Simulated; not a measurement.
Input and command of a calculation (plane waves; scalar-relativistic PAW potentials unless the input names others):

```yaml
crystal:
  lattice:
    - [3.5088130844, 3.5092273914, 4.3349814945]
    - [3.5088130844, -3.5092273914, -4.3349814945]
    - [-3.5088130844, 3.5092273914, -4.3349814945]
  atoms:
    - { symbol: Sn, position: [0.0, 0.5, 0.5] }
    - { symbol: Sn, position: [0.0, 0.5, 0.0] }
    - { symbol: Sn, position: [0.0, 0.0, 0.5] }
    - { symbol: Sn, position: [0.0, 0.0, 0.0] }
    - { symbol: Sn, position: [0.5, 0.5, 0.5] }
    - { symbol: Sn, position: [0.5, 0.5, 0.0] }
    - { symbol: Sn, position: [0.5, 0.0, 0.5] }
    - { symbol: Sn, position: [0.5, 0.0, 0.0] }
basis:
  ecutwfc: 420
kpoints:
  mp_grid: { grid: [1, 1, 1] }
hamiltonian:
  xc: pbe
  dispersion: d3bj
scf:
  occupations: { method: gaussian, width: 0.15 }
  max_iter: 75
output:
  forces: true
  eigenvalues: true
  stress: true
```

```bash
dft run input.yaml --threads 2 --pin off --max-ram 5120MiB --backend cpu --events-out ev --progress --plain --runs-dir out
```

Abridged log:
```
Pseudopotentials: kind: paw
Pseudopotential: Sn, paw, valence charge 14, recommended cutoff 420 eV (normal)
Functional definition: PBE
Crystal: 8 atoms, lattice volume = 213.510 Å³
Basis set: ecut = 420 eV, 4123 PW (Γ), exchange–correlation on 90×90×90 points (8 copies of the dense FFT grid, shifted against one another)
Bands: 68, of which v1, the nominal top of the filled ones, is band 56 counted from 1 (55 counted from 0)
Symmetry: 64 space group operations
Space group: Immm (ITA 71), of the structure as read, at distance tolerance 6.0e-5 Å
k-points: 1
Initial density: superposition of atomic densities (neutral atoms: chi_scale 0, normalization atom), corrected by the library's trained network
Initial wavefunctions: pseudopotential atomic-orbital guess
Functional: x = pbe(κ = 0.804, μ = 0.21951497), c = pbe(β = 0.06672455)
SCF iter   1: F=—  HF=-48211.281284 eV  |F-HF|=—  |Δ(HF+E_count)|=         —  Δρ=4.05e-3  dr2=2.87e-2  ethr=1.77e-3  ⟨swp⟩=5.0  Hψ=220  notcnv=0
SCF iter   2: F=—  HF=-48211.277739 eV  |F-HF|=—  |Δ(HF+E_count)|=   3.54e-3  Δρ=3.02e-3  dr2=1.47e-2  ethr=2.56e-5  ⟨swp⟩=2.0  Hψ=135  notcnv=0
SCF iter   3: F=—  HF=-48211.278750 eV  |F-HF|=—  |Δ(HF+E_count)|=   1.01e-3  Δρ=1.03e-3  dr2=1.96e-3  ethr=1.31e-5  ⟨swp⟩=2.0  Hψ=115  notcnv=0
SCF iter   4: F=—  HF=-48211.277995 eV  |F-HF|=—  |Δ(HF+E_count)|=   7.55e-4  Δρ=5.62e-4  dr2=5.18e-4  ethr=1.75e-6  ⟨swp⟩=2.0  Hψ=115  notcnv=0
SCF iter   5: F=—  HF=-48211.277906 eV  |F-HF|=—  |Δ(HF+E_count)|=   8.91e-5  Δρ=1.83e-4  dr2=4.19e-5  ethr=4.63e-7  ⟨swp⟩=2.0  Hψ=118  notcnv=0
SCF iter   6: F=—  HF=-48211.277744 eV  |F-HF|=—  |Δ(HF+E_count)|=   1.62e-4  Δρ=2.73e-5  dr2=1.41e-6  ethr=3.74e-8  ⟨swp⟩=2.0  Hψ=118  notcnv=0
SCF iter   7: F=-48211.277744 eV  HF=-48211.277744 eV  |F-HF|=9.66e-9  |Δ(HF+E_count)|=   5.41e-8  Δρ=3.84e-6  dr2=3.86e-8  ethr=8.93e-11  ⟨swp⟩=14.0  Hψ=446  notcnv=0
SCF 1 converged in 7 iterations: F = -48211.277744 eV  dr2 = 3.86e-8
SCF converged after 7 iterations
Free energy (F): -48211.277744 eV
Harris-Foulkes:  -48211.277744 eV  (|F-HF|=9.66e-9)
Internal energy: -48211.108502 eV  (E = F + TS)
E sigma→0 (E₀):  -48211.193123 eV
Entropy (-TS):   -0.169242 eV (-21.155 meV/atom)
Fermi energy:    12.143269 eV
  E_disp       = -3.137316  (pairwise vdW)
--- Forces (eV/Å), atoms counted from 1 ---
  atom   1  Sn     0.00000000     0.00000000     0.00000000
  atom   2  Sn     0.00000000     0.00000000     0.00000000
  atom   3  Sn     0.00000000     0.00000000     0.00000000
  atom   4  Sn     0.00000000     0.00000000     0.00000000
  atom   5  Sn     0.00000000     0.00000000     0.00000000
  atom   6  Sn     0.00000000     0.00000000     0.00000000
  atom   7  Sn     0.00000000     0.00000000     0.00000000
  atom   8  Sn     0.00000000     0.00000000     0.00000000
--- Stress (GPa, compression-positive) ---
       -8.054015       0.000000       0.000000
        0.000000      -7.703705       0.000000
        0.000000       0.000000      -8.077546
  P = ⅓ Tr σ = -7.9451 GPa (-79.451 kbar)
```

Problem. What should be changed?

Solution. The fault is one k-point for a small cell (kpoints.mp_grid.grid: [12, 12, 12] → [1, 1, 1], the first being the value of the sound run). Setting it back cures it. The run converged all the same, with an energy at zero smearing 1.9 eV/atom below the reference's, pressure -7.95 GPa, largest force 0.000 eV/Å, no gap on the mesh, so convergence alone doesn't show that an input is right. A reference run from the same start on usual settings converged with pressure -0.02 GPa, largest force 0.000 eV/Å, no gap on the mesh.

Time: 0.68 s on 2 threads of Arm Neoverse V2, on a shared host, peak memory 0.3 GiB.